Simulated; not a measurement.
# Sc₃Nb: what symmetry allows forces and stress to be

```
CELL_PARAMETERS angstrom
-2.22954 2.22954 4.45505
2.22954 -2.22954 4.45505
2.22954 2.22954 -4.45505
ATOMIC_POSITIONS crystal
Sc 0.75000 0.25000 0.50000
Sc 0.25000 0.75000 0.50000
Sc 0.50000 0.51009 0.01009
Nb 0.00000 0.00000 0.00000
```

Method: DFT PBE, scalar-relativistic, plane waves, PAW.

Settings: cutoff 420 eV, Γ-centred mesh 12×12×12 on the computed 4-atom cell, Gaussian smearing of 0.10 eV; no spin polarisation.

This distorted cell has space group Imm2, with 4 operations.

Problem. Without a calculation: in which directions can each atom feel a force?

Solution. A force must be left unchanged by every operation that keeps its atom in place, so it lies in the space that those operations leave fixed. Atoms that the group maps onto each other feel forces of one size.
```csv
atom,site symmetry,operations at the site,equivalent to atom,allowed force (Cartesian)
Sc1,m..,2,1,"in the plane normal to (0.00, 1.00, 0.00)"
Sc2,m..,2,1,"in the plane normal to (0.00, 1.00, 0.00)"
Sc3,mm2,4,3,"along (1.00, 0.00, 0.00)"
Nb4,mm2,4,4,"along (1.00, 0.00, 0.00)"
```

That leaves 4 independent force components of 12, tied by 1 condition that the forces sum to zero, so 3 remain. A relaxation in this cell that keeps the symmetry moves the atoms in these directions alone.

Problem. And the stress tensor?

Solution. It must be invariant under the point group, which leaves 3 independent components: yz, xz, xy vanish.

Problem. Do the computed values obey this?

Solution. Yes. Forces (eV/Å):
```
Sc1  0.085  0.000  0.005
Sc2  0.085  0.000 -0.005
Sc3 -0.187  0.000  0.000
Nb4  0.018  0.000  0.000
```

Stress (GPa, compression positive, xx yy zz yz xz xy): -0.28 -0.30 -0.27 0.00 0.00 0.00. The program imposes the same operations on density, forces and stress, so this confirms the analysis and is no independent test of the calculation.

The PBE single point behind this (4 atoms in its input) took 30 s (wall time) on one thread (processor not recorded). The command was `dft run input.yaml --threads 1 --pin off --max-ram 1331MiB --backend cpu --events-out ev --progress --plain --runs-dir out`. The program was a development build.
